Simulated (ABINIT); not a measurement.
Runs of ABINIT 10.8.3 (patched build) on ZrO2. The structure is cubic, space group Fm-3m (No. 225). Conventional cell: a = 5.090 Å, b = 5.090 Å, c = 5.090 Å, α = 90.00°, β = 90.00°, γ = 90.00°. Zr (site symmetry m-3m) is surrounded by 8 O at 2.20 Å. Around O (site symmetry -43m) lie 4 Zr at 2.20 Å. Measurements of this composition are mostly on another form, of space group No. 14.

```csv
task,level,potentials or basis,k mesh,cutoff (eV),fine-grid cutoff,mesh quality,gap on the mesh (eV),pressure (GPa),V0 of scaled cells (Å³/atom),B0 (GPa)
band structure,PBEsol,PseudoDojo NC SR PBEsol v0.4.1 standard,9 × 9 × 9,1143,-,not flagged,3.34,-4.1,-,-
equation of state,HCTH407,JTH PAW PBE v2.0,9 × 9 × 9,626,1224.51 eV,not flagged,-,-,11.11,224
single point,LDA,JTH PAW LDA v2.0,12 × 12 × 12,626,1224.51 eV,not flagged,3.24,-10.1,-,-
single point,r2SCAN,JTH PAW PBE v2.0,4 × 4 × 4,762,1360.57 eV,coarse,3.88,-1.2,-,-
band structure,PBEsol,JTH PAW PBE v2.0,9 × 9 × 9,626,1224.51 eV,not flagged,(c),-4.3,-,-
band structure,LDA,PseudoDojo NC SR LDA v0.4.1 standard,9 × 9 × 9,1143,-,not flagged,3.30,-9.8,-,-
equation of state,revPBE+D3(BJ),JTH PAW PBE v2.0,9 × 9 × 9,626,1224.51 eV,not flagged,-,-,(a),241
single point,PBEsol,JTH PAW PBE v2.0,12 × 12 × 12,626,1224.51 eV,not flagged,3.28,-4.3,-,-
equation of state,LDA,JTH PAW LDA v2.0,9 × 9 × 9,626,1224.51 eV,not flagged,-,-,10.57,(b)
```

Alike in all rows: no spin polarisation; cell as given; smearing fermi-dirac 0.05 eV.

Q: Estimate the missing entries.

A: (a) 10.94; (b) 270; (c) 3.33.

Caveats: some runs use coarse meshes; the PAW data sets were made with another functional, which shifts forces and pressure a little (some runs); pressures at fixed basis lie under the slope of the energies (some runs).

A k mesh can miss the band edges, and the runs leave out spin-orbit coupling on Zr.

Runs at the PBE level aren't shown here.

Timing: 9 timed runs behind this (inputs of 3 atoms) needed 42 s to 3.1 min of wall time each (median 2.3 min), on one thread of Arm Neoverse V1. For example: r2SCAN single point, 42 s; LDA single point, 45 s; PBEsol band structure (2 runs), 80 s to 2.5 min each; LDA equation of state, 2.3 min; HCTH407 equation of state, 3 min; LDA band structure, 3.1 min. Launch command: `abinit run.abi > log 2>&1`. This isn't a like-for-like benchmark. The hosts were shared with other jobs.
